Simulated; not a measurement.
# NbH2: the cost of one run

Program: an electronic-structure code. Level of theory: DFT PBE, scalar-relativistic, plane waves, PAW. These are calculated values, not measurements.

1 further run of the same task is left out (set aside as unsound or not needed).

**1. The structure to begin with**

It takes space group Fm-3m (No. 225, cubic). Conventional cell: a = 4.559 Å, b = 4.559 Å, c = 4.559 Å, α = 90.00°, β = 90.00°, γ = 90.00°. Nb (site symmetry m-3m) has 8 H at 1.97 Å as nearest neighbours. H (site symmetry -43m) is surrounded by 4 Nb at 1.97 Å.

Structure file:

```cif
data_structure
_symmetry_space_group_name_H-M 'Fm-3m'
_symmetry_Int_Tables_number 225
_cell_length_a 4.5594
_cell_length_b 4.5594
_cell_length_c 4.5594
_cell_angle_alpha 90.000
_cell_angle_beta 90.000
_cell_angle_gamma 90.000
_cell_volume 94.78
loop_
_atom_site_label
_atom_site_type_symbol
_atom_site_symmetry_multiplicity
_atom_site_Wyckoff_symbol
_atom_site_fract_x
_atom_site_fract_y
_atom_site_fract_z
_atom_site_occupancy
Nb1 Nb 4 a 0.00000 0.00000 0.00000 1
H1 H 8 c 0.25000 0.75000 0.75000 1
```

This cell was relaxed beforehand with the same method: volume 7.90 Å³/atom, gap on the mesh none (metal).

**2. The scan**

The energy is mapped over two homogeneous strains (x along [1 0 0], y along [0 1 0], z along [0 0 1] of the conventional cell).

- engineering shear strain xy: 9 values from −22.0 to 22.0 %
- strain +e along x and -e along y: 9 values from −15.00 to 15.00 %

Nothing else is relaxed (fractional coordinates fixed). Energies count from the relaxed crystal. Points are written as (first, second).

**3. The run at (−22.0 %, −3.75 %)**

Input file input.yaml:

```yaml
crystal:
  lattice:
    - [-0.2507673343, 2.3651919029, 2.2797030389]
    - [2.1942141749, -0.2507673343, 2.2797030389]
    - [1.9434468407, 2.1144245686, 0.0]
  atoms:
    - { symbol: Nb, position: [0.0, 0.0, 0.0] }
    - { symbol: H, position: [0.25, 0.25, 0.25] }
    - { symbol: H, position: [0.75, 0.75, 0.75] }
basis:
  ecutwfc: 520.0
kpoints:
  mp_grid: { grid: [16, 16, 16] }
hamiltonian:
  xc: pbe
scf:
  occupations: { method: gaussian, width: 0.15 }
output:
  forces: true
  stress: true
  eigenvalues: true
```

Command:

```bash
$ dft run input.yaml --threads 1 --pin off --max-ram 2048MiB --backend cpu --events-out ev --progress --plain --runs-dir out
```

Q: Estimate wall time and peak memory on 1 thread of Intel Xeon 6975P-C (Granite Rapids), shared host.

About 9.7 s, with a peak of 0.7 GiB.
